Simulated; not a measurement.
## Moving the pressure in TiPd

The cell as given:

Space group Pm-3m (No. 221). a = 3.180 Å, b = 3.180 Å, c = 3.180 Å, α = 90.00°, β = 90.00°, γ = 90.00°
```
atom  site  symmetry       x       y       z
  Pd    1a      m-3m  0.0000  0.0000  0.0000
  Ti    1b      m-3m  0.5000  0.5000  0.5000
```

Kept alike: task relaxation of cell and atoms; functional PBEsol; k mesh 8 × 8 × 8; occupations fermi-dirac, width 0.05 eV; no spin polarisation. Program: an electronic-structure code, all-electron LAPW, scalar-relativistic. The mesh is that of the run's cell of 2 atoms. No spin-orbit coupling.

```csv
"pressure, P (GPa)",volume (Å³/atom)
0,15.377
5,14.959
10,14.595
20,13.984
```

The relaxations keep at least the cell's symmetry (Pm-3m). For a metal such a mesh leaves the last digits unconverged. Runs of this series that gave no sound value for these columns are left out. The runs follow the start's structure, whether or not it is the stable one at these pressures. P is the pressure aimed at, which the runs meet within some hundredths to tenths of a GPa.

The volume falls from 15.377 to 13.984 Å³/atom between 0 and 20 GPa. The volume falls ever more slowly, since the solid stiffens under load. At the pressures aimed at, which the runs meet within some tenths of a GPa, the step from 0 to 5 GPa gives a mean bulk modulus near 181 GPa, the last step 234 GPa.

Timing: 4 timed runs behind this (PBEsol cell relaxation; inputs of 2 atoms) needed 34 to 45 s of wall time each, on one thread of Arm Neoverse V1. Launch command: `dft run input.yaml --threads 1 --pin off --max-ram 3072MiB --backend cpu --events-out ev --progress --plain --runs-dir out`. The hosts were shared, so the times are rough. The program was a development build.
